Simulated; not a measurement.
Crystal: CoH.

```
Co H
1.0
     0.00000    1.84296    1.84296
     1.84296    0.00000    1.84296
     1.84296    1.84296    0.00000
Co H
1 1
Direct
  0.00000 0.00000 0.00000
  0.50000 0.50000 0.50000
```

The cell comes from a database or a generator and needn't be the stable form of this composition.

```yaml
Program: an electronic-structure code
Task: relaxation of cell and atoms
Functional: r2SCAN
Potentials_or_basis: built-in PAW
Cutoff: "500 eV (not typed: the program's choice for these potentials)"
k_mesh: 12 × 12 × 12
Occupations: fermi-dirac, width 0.05 eV
Spin: collinear spin, ferromagnetic start
Starting_moments: "[2.0, 0.0] μB"
Hubbard_terms: Co d U = 4 eV
```

At the start: volume 6.26 Å³/atom.

Task: Where does the relaxation end?

Result: It ends after 9 steps and the volume is 7.56 Å³/atom (+20.8 %); space group Fm-3m (No. 225, to 0.05 Å); moment 1.99 μB per cell.

The path:
```
step  energy change (eV)  largest force (eV/Å)  volume (Å³)
   1              0.0000                0.0000        12.52
   2             -0.2048                0.0000        13.87
   3             -0.2478                0.0000        14.75
   4             -0.2511                0.0000        15.06
   5             -0.2511                0.0000        15.11
   6             -0.2562                0.0000        15.11
   7             -0.2562                0.0000        15.13
   8             -0.2562                0.0000        15.13
   9             -0.2562                0.0000        15.13
```

Final structure:
```yaml
crystal:
  lattice:
    - [0.00000, 1.96305, 1.96305]
    - [1.96305, 0.00000, 1.96305]
    - [1.96305, 1.96305, 0.00000]
  atoms:
    - { symbol: Co, position: [0.00000, 0.00000, 0.00000] }
    - { symbol: H, position: [0.50000, 0.50000, 0.50000] }
```

Caveat: the magnetic or orbital state may not be the lowest; the volume moved by over 15 %; the plane-wave basis is chosen anew once the cell has moved, so the energies of steps on either side of that aren't comparable; the PAW data sets come from PBE, with cores solved anew for the run's functional, which leaves a small shift of forces and pressure; the U is typed as a test and isn't derived for this compound.

Timing: the r2SCAN+U cell relaxation behind this (2 atoms in its input) took 65 s of wall time on 2 threads of Arm Neoverse V1, with a peak memory of 0.7 GiB. Launch command: `dft run input.yaml --threads 2 --pin off --max-ram 5632MiB --backend cpu --events-out ev --progress --plain --runs-dir out`. The host was shared, and the program was a development build.
